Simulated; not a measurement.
# Band alignment of van der Waals layers

Plane-wave DFT, PBE (D3 dispersion in the geometry where needed), scalar-relativistic PAW potentials, cutoff 420 eV, no spin-orbit coupling; no spin polarisation. Each layer was relaxed alone in vacuum; layers built from a prototype may never have been made or may have a lower form. Levels count down from the vacuum level.

| layer | valence top (eV) | conduction bottom (eV) |
| --- | --- | --- |
| GaSe (P-6m2 as a slab) | 5.83 | 3.78 |
| SnO (P4/nmm as a slab) | 5.40 | 2.36 |
| SnS₂ (P-3m1 as a slab) | 6.77 | 5.19 |
| P (Pmna as a slab) | 4.92 | 4.19 |

**Question.** Line the vacuum levels up. What type is each pair, where do electrons and holes collect, and what gap is left across the pair?

**Answer.**
| pair | type | electrons | holes | highest valence top to lowest conduction bottom (eV) |
| --- | --- | --- | --- | --- |
| GaSe / SnO | II (staggered), close call | GaSe | SnO | 1.62 |
| GaSe / SnS₂ | II (staggered) | SnS₂ | GaSe | 0.64 |
| GaSe / P | I (straddling) | P | P | 0.73 |
| SnO / SnS₂ | II (staggered) | SnS₂ | SnO | 0.21 |
| SnO / P | I (straddling) | P | P | 0.73 |
| SnS₂ / P | III (broken) | SnS₂ | P | -0.27 |

Electrons fall to the conduction band that lies deepest under vacuum, holes rise to the shallowest valence band. Type II parts the carriers (detectors, tunnel transistors once the gap left is small), type I gathers them (emitters), and in type III charge moves over until a dipole builds up, so the rule fails there. It holds best for weak coupling; no stack was computed, and quasiparticle corrections widen the gap of a free layer by about 1 eV or more. That can turn type III into II. A close call has an offset or a gap across the pair under 0.1 eV in size, or puts a carrier in the layer whose edges move out most (as a rule the one with the wider gap) by a margin that the corrections can undo; such pairs can change type.

Spin-orbit coupling, left out, can lift the valence top by a tenth of an eV or more in selenides, tellurides and layers of other heavy elements.

Cost: about 5.8 core-minutes for the runs cited, on Intel Xeon 6975P-C (Granite Rapids), Intel Xeon Processor @ 2.70GHz (shared hosts).